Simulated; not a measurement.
# Calculated with an electronic-structure code: LiF, vacancy hop by nudged elastic band

The command:

```bash
dft run input.yaml --threads 4 --pin off --max-ram 8192MiB --backend cpu --events-out ev --progress --plain --runs-dir out
```

Input:

```yaml
crystal:
  lattice:
    - [0.0, 3.9860861, 3.9860861]
    - [3.9860861, 0.0, 3.9860861]
    - [3.9860861, 3.9860861, 0.0]
  atoms:
    - { symbol: Li, position: [0.00351011, -0.00062643, -0.00018029] }
    - { symbol: F, position: [0.25285694, 0.25222056, 0.25361221] }
    - { symbol: Li, position: [0.00213652, 0.00264268, 0.49487586] }
    - { symbol: F, position: [0.25034792, 0.24771062, 0.75235779] }
    - { symbol: Li, position: [0.00117565, 0.50241746, -0.00307689] }
    - { symbol: F, position: [0.25356517, 0.74902392, 0.25765426] }
    - { symbol: Li, position: [0.00521786, 0.49942496, 0.49703742] }
    - { symbol: F, position: [0.24877624, 0.74479919, 0.75014073] }
    - { symbol: Li, position: [0.50265621, 0.0088707, -0.00487078] }
    - { symbol: F, position: [0.75332972, 0.2513502, 0.25325751] }
    - { symbol: Li, position: [0.49959314, 0.0037593, 0.50408364] }
    - { symbol: F, position: [0.75214924, 0.25277368, 0.74694757] }
    - { symbol: Li, position: [0.50057682, 0.50123247, -0.00057308] }
    - { symbol: F, position: [0.75162363, 0.75510839, 0.24567037] }
    - { symbol: Li, position: [0.50514371, 0.49800069, 0.49961099] }
kpoints:
  mp_grid: { grid: [3, 3, 3] }
magnetization:
  spin_polarized: false
scf:
  occupations: { method: fermi_dirac, width: 0.05 }
hamiltonian:
  pseudopotentials: { kind: paw }
  xc: pbe
basis:
  ecutwfc: 420
neb:
  images: 3
  relax_end_points: true
  climbing: true
  f_tol: 0.05
  max_iterations: 40
  order_check: false
  final_atoms:
    - { symbol: Li, position: [0.00351011, -0.00062643, -0.00018029] }
    - { symbol: F, position: [0.25285694, 0.25222056, 0.25361221] }
    - { symbol: Li, position: [0.00213652, 0.00264268, 0.49487586] }
    - { symbol: F, position: [0.25034792, 0.24771062, 0.75235779] }
    - { symbol: Li, position: [0.00117565, 0.50241746, -0.00307689] }
    - { symbol: F, position: [0.74534022, 0.75520254, -0.25005701] }
    - { symbol: Li, position: [0.00521786, 0.49942496, 0.49703742] }
    - { symbol: F, position: [0.24877624, 0.74479919, 0.75014073] }
    - { symbol: Li, position: [0.50265621, 0.0088707, -0.00487078] }
    - { symbol: F, position: [0.75332972, 0.2513502, 0.25325751] }
    - { symbol: Li, position: [0.49959314, 0.0037593, 0.50408364] }
    - { symbol: F, position: [0.75214924, 0.25277368, 0.74694757] }
    - { symbol: Li, position: [0.50057682, 0.50123247, -0.00057308] }
    - { symbol: F, position: [0.75162363, 0.75510839, 0.24567037] }
    - { symbol: Li, position: [0.50514371, 0.49800069, 0.49961099] }
```

Origin of the cell: a database entry, scaled a little.

The cell is 2×2×2 cells of LiF with one F taken out; atom 6 (F) hops into the empty site, 2.82 Å away before the end points are relaxed. All atoms were shaken by about 0.02 Å first.

Output (shortened):

```
Warning: neb: disabling space-group detection — the band's intermediate images generally break the endpoint symmetry, so no spatial operation reduces the k-mesh or symmetrises the density, ex […]
Pseudopotentials: kind: paw
Pseudopotential: Li, paw, valence charge 3, recommended cutoff 420 eV (normal), Li.paw
Pseudopotential: F, paw, valence charge 7, recommended cutoff 420 eV (normal), F.paw
Functional definition: PBE
  exchange = pbe_x(kappa = kappa, mu = beta*pi^2/3)
  correlation = pbe_c(beta = beta)
parallel-image band execution: 3 concurrent image workers
NEB image 0
Crystal: 15 atoms, lattice volume = 126.669 Å³
Basis set: ecut = 420 eV, 2445 PW (Γ), exchange–correlation on 80×80×80 points (8 copies of the dense FFT grid, shifted against one another)
Bands: 52, of which v1, the nominal top of the filled ones, is band 37 counted from 1 (36 counted from 0)
[… 6 lines left out …]
Initial density: superposition of atomic densities (neutral atoms: chi_scale 0, normalization atom), corrected by the library's trained network
Functional: x = pbe(κ = 0.804, μ = 0.219515), c = pbe(β = 0.066725)
SCF iter   1: F=—  HF=-7316.398465 eV  Δρ=2.23e-3  dr2=3.44e-3  defer=53
SCF iter   2: F=—  HF=-7316.397612 eV  Δρ=9.14e-4  dr2=4.21e-4  defer=70
SCF iter   3: F=—  HF=-7316.397835 eV  Δρ=4.33e-4  dr2=1.31e-4  defer=70
SCF iter   4: F=—  HF=-7316.397941 eV  Δρ=9.19e-5  dr2=9.03e-6  defer=70
SCF iter   5: F=—  HF=-7316.398229 eV  Δρ=4.27e-5  dr2=1.54e-6  defer=70
SCF iter   6: F=-7316.398229 eV  HF=-7316.398229 eV  Δρ=9.42e-6  dr2=7.12e-8
NEB iter   1: max|band force component| = 3.685e0 eV/Å  barrier→ = 2.8057 eV  barrier← = 2.8057 eV  Δτ_max = 0.0785 Å  (42 SCF iters)
NEB iter   2: max|band force component| = 2.045e0 eV/Å  barrier→ = 2.0988 eV  barrier← = 2.0988 eV  Δτ_max = 0.1032 Å  (23 SCF iters)
NEB iter   3: max|band force component| = 6.260e-1 eV/Å  barrier→ = 1.6484 eV  barrier← = 1.6484 eV  Δτ_max = 0.0666 Å  (23 SCF iters)
NEB iter   4: max|band force component| = 1.243e-1 eV/Å  barrier→ = 1.5438 eV  barrier← = 1.5438 eV  CI = image 2  Δτ_max = 0.0486 Å  (23 SCF iters)
NEB iter   5: max|band force component| = 4.798e-2 eV/Å  barrier→ = 1.5250 eV  barrier← = 1.5250 eV  CI = image 2  Δτ_max = 0.0202 Å  (22 SCF iters)
NEB iter   6: max|band force component| = 5.542e-2 eV/Å  barrier→ = 1.5222 eV  barrier← = 1.5223 eV  CI = image 2  Δτ_max = 0.0138 Å  (8 SCF iters)
NEB iter   7: max|band force component| = 1.325e-2 eV/Å  barrier→ = 1.5221 eV  barrier← = 1.5221 eV  CI = image 2  Δτ_max = 0.0000 Å  (18 SCF iters)
--- NEB band (5 images, 7 band iterations, 159 SCF iterations, 32 more in tests of the images' electronic states and relaxations of end points) ---
  forward barrier  = 1.522065 eV
  backward barrier = 1.522089 eV
  lagrangian_above_aufbau_ev (what the smearing adds, to first order; not taken off the barriers): saddle image -0.012131 eV, end points -0.012849 and -0.012851 eV
  climbing image's point = of an order that was not read
  energies are F+E_penalty+E_count in eV, relative to image 0
  image     s (Å)  Δ vs image 0  max|band force component| (eV/Å)
      0    0.0000      0.000000                                 —
      1    0.7605      0.643605                          1.303e-2
  *   2    1.5209      1.522065                          5.103e-3
      3    2.2808      0.644341                          1.325e-2
      4    3.0408     -0.000024                                 —
```

The converged band:

| image | path over all atoms (Å) | ΔF (eV) | F x | y | z (Å) |
| --- | --- | --- | --- | --- | --- |
| 0 | 0.00 | 0.000 | 3.99 | 2.00 | 4.00 |
| 1 | 0.76 | 0.644 | 3.53 | 2.00 | 4.46 |
| 2 | 1.52 | 1.522 | 2.99 | 2.00 | 5.00 |
| 3 | 2.28 | 0.644 | 2.46 | 2.00 | 5.53 |
| 4 | 3.04 | 0.000 | 2.00 | 2.00 | 5.99 |

Relaxed start, forces in eV/Å:

```xyz
15
Lattice="0.000 3.986 3.986 3.986 0.000 3.986 3.986 3.986 0.000" Properties=species:S:1:pos:R:3:forces:R:3 pbc="T T T" image=0
Li    0.003    0.008    0.014    0.003    0.000    0.001
F     1.997    2.001    2.006    0.000   -0.003    0.000
Li    1.996    2.001    0.040    0.003   -0.001    0.000
F     3.992    3.994    2.006   -0.006    0.001    0.003
Li    1.998    0.033    2.006   -0.003    0.004    0.000
F     3.990    2.002    3.999    0.001   -0.004    0.004
Li    3.964    2.000    2.007    0.001    0.004   -0.001
F     5.983    3.995    4.000    0.001   -0.003    0.001
Li    0.030    2.000    2.008    0.001    0.000   -0.004
F     1.997    3.994    3.999   -0.002   -0.001    0.000
Li    1.998    3.968    2.007   -0.001    0.000   -0.001
F     3.989    5.987    4.000    0.002   -0.001    0.000
Li    1.997    2.000    3.973   -0.001    0.002    0.001
F     3.990    3.994    5.992    0.000    0.001    0.003
Li    3.990    3.994    4.002    0.001    0.001   -0.007
```

Highest image (2), forces in eV/Å:

```xyz
15
Lattice="0.000 3.986 3.986 3.986 0.000 3.986 3.986 3.986 0.000" Properties=species:S:1:pos:R:3:forces:R:3 pbc="T T T" image=2
Li   -0.041    0.187    0.059    0.000   -0.001    0.000
F     2.014    1.999    1.990   -0.004    0.000    0.004
Li    2.084    1.999    0.101    0.003    0.000    0.003
F     4.024    3.919    2.041    0.003    0.001    0.003
Li    2.043   -0.176    1.961    0.000    0.001    0.000
F     2.993    1.999    4.996    0.002    0.000    0.002
Li    3.902    1.999    1.919   -0.003    0.000   -0.003
F     5.949    3.919    3.965   -0.003    0.000   -0.003
Li    0.199    1.998    2.202   -0.005    0.000   -0.005
F     1.963    4.065    3.965   -0.003    0.000   -0.003
Li    2.042    4.173    1.961    0.000   -0.001    0.000
F     3.973    5.985    4.016    0.004    0.000   -0.004
Li    1.802    1.998    3.804    0.004    0.000    0.004
F     4.024    4.065    6.027    0.003   -0.001    0.003
Li    3.944    3.811    4.045    0.000    0.001    0.000
```

Relaxed end, forces in eV/Å:

```xyz
15
Lattice="0.000 3.986 3.986 3.986 0.000 3.986 3.986 3.986 0.000" Properties=species:S:1:pos:R:3:forces:R:3 pbc="T T T" image=4
Li    0.003   -0.022    0.013    0.000   -0.003    0.000
F     1.997    1.997    2.006   -0.001   -0.002    0.001
Li    2.023    1.996    0.013    0.002    0.002    0.000
F     3.990    3.990    2.006    0.000   -0.002    0.001
Li    1.996    0.003    2.006    0.002    0.002   -0.001
F     1.997    1.996    5.992   -0.002    0.001    0.001
Li    3.989    1.997    1.980    0.003    0.000   -0.003
F     5.982    3.989    3.998    0.001    0.000    0.003
Li    0.004    1.996    2.033    0.000    0.002   -0.001
F     1.997    3.990    3.999   -0.002   -0.002    0.001
Li    1.997    3.990    2.006   -0.002   -0.001   -0.001
F     3.990    5.983    3.999    0.001    0.001    0.000
Li    1.971    1.997    3.999   -0.002    0.000    0.000
F     3.990    3.989    5.992    0.000    0.001    0.001
Li    3.990    4.016    4.000    0.001    0.000    0.000
```

Barrier of this path: 1.52 eV forwards, 1.52 eV backwards, after 7 band iterations.

Caveats: no moments, though an odd count or open d shells may carry them; the k mesh is coarse if the cell is a metal; a small cell with a neutral vacancy and no spin, whose shape can make like sites unlike; the cell is held at a rescaled volume, and strain moves barriers; the hop was drawn among near neighbours and need not be the easiest path; few images and a loose tolerance, and neither the top nor the ends were tested for their order.

The run took 85 s on 4 threads of Arm Neoverse V1, on a shared host, peak memory 0.76 GiB, from the program's own first density.
